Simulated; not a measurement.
Input and command of a calculation (plane waves; scalar-relativistic PAW potentials unless the input names others):

```yaml
crystal:
  lattice:
    - [2.8922688984, -3.5653476279, 0.0]
    - [2.8922688984, 3.5653476279, 0.0]
    - [0.0, 0.0, 5.8781768394]
  atoms:
    - { symbol: Hg, position: [0.3319444959, 0.6680555041, 0.75] }
    - { symbol: Hg, position: [0.6680555041, 0.3319444959, 0.25] }
    - { symbol: Te, position: [0.7707545029, 0.2292454971, 0.75] }
    - { symbol: Te, position: [0.2292454971, 0.7707545029, 0.25] }
basis:
  ecutwfc: 420
kpoints:
  mp_grid: { grid: [1, 1, 1] }
hamiltonian:
  xc: pbe
scf:
  occupations: { method: gaussian, width: 0.15 }
  max_iter: 60
output:
  forces: true
  eigenvalues: true
  stress: true
```

```bash
dft run input.yaml --threads 1 --pin off --max-ram 2560MiB --backend cpu --events-out ev --progress --plain --runs-dir out
```

Abridged log:
```
Basis set: ecut = 420 eV, 2377 PW (Γ), exchange–correlation on 64×64×80 points (8 copies of the dense FFT grid, shifted against one another)
Bands: 44, of which v1, the nominal top of the filled ones, is band 36 counted from 1 (35 counted from 0)
Symmetry: 8 space group operations
k-points: 1
SCF iter   1: F=—  HF=-41582.507983 eV  |F-HF|=—  |Δ(HF+E_count)|=         —  Δρ=3.31e-2  dr2=1.95e0  ethr=1.77e-3  ⟨swp⟩=7.0  Hψ=180  notcnv=0  defer=1
SCF iter   2: F=—  HF=-41582.206907 eV  |F-HF|=—  |Δ(HF+E_count)|=   3.01e-1  Δρ=3.72e-2  dr2=2.07e0  ethr=1.77e-3  ⟨swp⟩=3.0  Hψ=89  notcnv=0  defer=2
SCF iter   3: F=—  HF=-41581.946848 eV  |F-HF|=—  |Δ(HF+E_count)|=   2.60e-1  Δρ=1.23e-2  dr2=3.35e-1  ethr=1.77e-3  ⟨swp⟩=3.0  Hψ=67  notcnv=0  defer=2
SCF iter   4: F=—  HF=-41581.883714 eV  |F-HF|=—  |Δ(HF+E_count)|=   6.31e-2  Δρ=5.58e-3  dr2=6.57e-2  ethr=4.65e-4  ⟨swp⟩=2.0  Hψ=53  notcnv=0  defer=2
SCF iter   5: F=—  HF=-41581.880529 eV  |F-HF|=—  |Δ(HF+E_count)|=   3.19e-3  Δρ=3.97e-3  dr2=3.48e-2  ethr=9.13e-5  ⟨swp⟩=3.0  Hψ=79  notcnv=0  defer=2
SCF iter   6: F=—  HF=-41581.874210 eV  |F-HF|=—  |Δ(HF+E_count)|=   6.32e-3  Δρ=1.65e-3  dr2=3.79e-3  ethr=4.84e-5  ⟨swp⟩=3.0  Hψ=77  notcnv=0  defer=2
SCF iter   7: F=—  HF=-41581.874396 eV  |F-HF|=—  |Δ(HF+E_count)|=   1.86e-4  Δρ=6.92e-4  dr2=5.74e-4  ethr=5.26e-6  ⟨swp⟩=2.0  Hψ=71  notcnv=0  defer=2
SCF iter   8: F=—  HF=-41581.874538 eV  |F-HF|=—  |Δ(HF+E_count)|=   1.42e-4  Δρ=3.46e-4  dr2=1.53e-4  ethr=7.98e-7  ⟨swp⟩=2.0  Hψ=71  notcnv=0  defer=2
SCF iter   9: F=—  HF=-41581.874556 eV  |F-HF|=—  |Δ(HF+E_count)|=   1.79e-5  Δρ=1.21e-4  dr2=2.17e-5  ethr=2.13e-7  ⟨swp⟩=2.0  Hψ=62  notcnv=0  defer=2
SCF iter  10: F=—  HF=-41581.874545 eV  |F-HF|=—  |Δ(HF+E_count)|=   1.06e-5  Δρ=6.83e-5  dr2=6.49e-6  ethr=3.01e-8  ⟨swp⟩=2.0  Hψ=61  notcnv=0  defer=2
SCF iter  11: F=—  HF=-41581.874546 eV  |F-HF|=—  |Δ(HF+E_count)|=   3.48e-7  Δρ=2.82e-5  dr2=1.34e-6  ethr=9.02e-9  ⟨swp⟩=3.0  Hψ=70  notcnv=0  defer=2
SCF iter  12: F=-41581.874546 eV  HF=-41581.874546 eV  |F-HF|=1.87e-8  |Δ(HF+E_count)|=   2.28e-7  Δρ=8.21e-6  dr2=8.29e-8  ethr=1.39e-10  ⟨swp⟩=8.0  Hψ=228  notcnv=0
SCF 1 converged in 12 iterations: F = -41581.874546 eV  dr2 = 8.29e-8
SCF converged after 12 iterations
Free energy (F): -41581.874546 eV
Harris-Foulkes:  -41581.874546 eV  (|F-HF|=1.87e-8)
Internal energy: -41581.630569 eV  (E = F + TS)
E sigma→0 (E₀):  -41581.752557 eV
Entropy (-TS):   -0.243977 eV (-60.994 meV/atom)
Fermi energy:    9.532329 eV
--- Forces (eV/Å), atoms counted from 1 ---
  atom   1  Hg     0.00000000     1.35928600     0.00000000
  atom   2  Hg     0.00000000    -1.35928600     0.00000000
  atom   3  Te     0.00000000    -1.67449563     0.00000000
  atom   4  Te     0.00000000     1.67449563     0.00000000
--- Stress (GPa, compression-positive) ---
       20.582021       0.000000       0.000000
        0.000000       6.189699       0.000000
        0.000000       0.000000       4.553281
  P = ⅓ Tr σ = 10.4417 GPa (104.417 kbar)
```

Question: Find the fault.

Answer: The fault is one k-point for a small cell (kpoints.mp_grid.grid: [10, 10, 8] → [1, 1, 1], the first being the value of the sound run). Setting it back cures it. The run converged all the same, with an energy at zero smearing 1.3 eV/atom above the reference's, pressure 10.44 GPa, largest force 1.674 eV/Å, no gap on the mesh, so convergence alone doesn't show that an input is right. A reference run from the same start on usual settings converged with pressure 0.68 GPa, largest force 0.114 eV/Å, no gap on the mesh.

Time: 0.47 s on 1 thread of AMD EPYC 9R45 96-Core Processor (Zen 5), on a shared host, peak memory 0.37 GiB.